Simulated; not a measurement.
**LiVO3: field gradients at two levels of theory**

Cell: a Materials Project structure (computed, not necessarily an observed phase), taken as it stands.

Space group C2/c (No. 15); a = 10.2627, b = 8.3271, c = 5.8347 Å, β = 111.59°.

```csv
site,Wyckoff,site symmetry,x,y,z
Li1,4e,2,0.5000,0.5804,0.7500
Li3,4e,2,0.5000,0.2231,0.7500
V,8f,1,0.7155,0.9048,0.7359
O9,8f,1,0.3528,0.0316,0.5804
O12,8f,1,0.6103,0.6116,0.1623
O15,8f,1,0.6479,0.7248,0.7230
```

One atom of each set is listed; the run and its k-mesh use a cell of 20 atoms with edges of 6.61, 6.61, 5.83 Å.

First run. The numbers come from a DFT calculation (PBE, plane waves and PAW, scalar-relativistic, 420 eV cutoff, Γ-centred 4×4×4 k-points, Fermi–Dirac smearing 0.02 eV).

| site | V_zz (10²¹ V/m²) | η |
| --- | --- | --- |
| Li1 | 0.11 | 0.44 |
| Li3 | 0.18 | 0.31 |
| V | -3.41 | 0.82 |
| O9 | 3.58 | 0.50 |
| O12 | -3.10 | 0.22 |
| O15 | -2.23 | 0.71 |

Second run. The same atoms and settings, except that the functional is r2SCAN and the cutoff is 500 eV.

**Question.** Given the first result, estimate the second.

**Answer.** 

| site | V_zz | η | change of V_zz |
| --- | --- | --- | --- |
| Li1 | 0.11 | 0.34 | 0.00 |
| Li3 | 0.17 | 0.29 | -0.01 |
| V | -3.23 | 0.83 | +0.18 |
| O9 | 3.75 | 0.50 | +0.17 |
| O12 | -3.30 | 0.14 | -0.20 |
| O15 | -2.40 | 0.46 | -0.17 |

The largest change of V_zz is on O12, from -3.10 to -3.30. The whole tensor moves most on O15, by 0.38 along its most changed direction. In per cent, |V_zz| changes by -5 on V, +5 to +8 on O (all sites that start above 0.5). Where |V_zz| stays above 0.1, η moves most on O15, from 0.71 to 0.46.

With these PAW files V_zz is typically within 2 to 3 % of all-electron values, but misses above 10 % occur on Li.
For the second run: The largest force is 0.7 eV/Å, so the atoms aren't at the calculated equilibrium and relaxing them would move these values.

Cost: of two timed runs behind this (inputs of 20 atoms), the shorter took 59 s of wall time and the longer 1.8 min, on one thread of Arm Neoverse V1. Launch command: `dft run input.yaml --threads 1 --pin off --max-ram 2560MiB --backend cpu --events-out ev --progress --plain --runs-dir out`. The hosts were shared, so the times are rough. The program was a development build.
